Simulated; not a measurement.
Runs of the program on AlAs. The structure is cubic, space group Fm-3m (No. 225). The conventional cell has a = 5.297 Å, b = 5.297 Å, c = 5.297 Å, α = 90.00°, β = 90.00°, γ = 90.00°. As (site symmetry m-3m) has 6 Al at 2.65 Å as nearest neighbours. Al (site symmetry m-3m) has 6 As at 2.65 Å as nearest neighbours. Measurements of this composition are mostly on another form, of space group No. 216.

```tsv
task	level	k mesh	cutoff (eV)	smearing	basis error allowed	mesh quality	gap on the mesh (eV)	pressure (GPa)
elastic constants	RPBE	7 × 7 × 7	226	gaussian 0.05 eV	0.001 eV/atom	coarse	none	(b)
single point	LDA	9 × 9 × 9	208	gaussian 0.05 eV	0.001 eV/atom	not flagged	none	-4.3
single point	RPBE	9 × 9 × 9	207	gaussian 0.1 eV	0.001 eV/atom	not flagged	none	(a)
single point	PBE	9 × 9 × 9	208	gaussian 0.1 eV	0.001 eV/atom	not flagged	none	0.1
single point	PBE	4 × 4 × 4	188	fermi-dirac 0.06 eV	0.002 eV/atom	coarse	none	0.2
```

Alike in all rows: potentials or basis all-electron LAPW, scalar-relativistic; no spin polarisation; cell as given.

**Question.** Estimate the missing entries.

**Answer.** (a) 1.7; (b) 1.8.

Caveats: some runs use coarse meshes; the k mesh is thin for a metal, which can move the energy by tens of meV per atom (some runs); a metal's response needs a denser mesh (some runs); elastic constants of metals need much finer meshes, so these are rough (some runs).

A k mesh can miss the band edges, and the runs leave out spin-orbit coupling on As.

A gap of «none» marks a metal or a gap under the smearing width.

Wall time of the runs with 2 atoms in the input: PBE single point (2 runs), 0.95 to 2.7 s each; LDA single point, 2.5 s; RPBE single point, 2.9 s; RPBE elastic-constant run, 19 s. They ran on one thread of Intel Xeon 6975P-C (Granite Rapids). The times give a sense of scale, and aren't a controlled comparison. The hosts were shared with other jobs. The program was a development build.
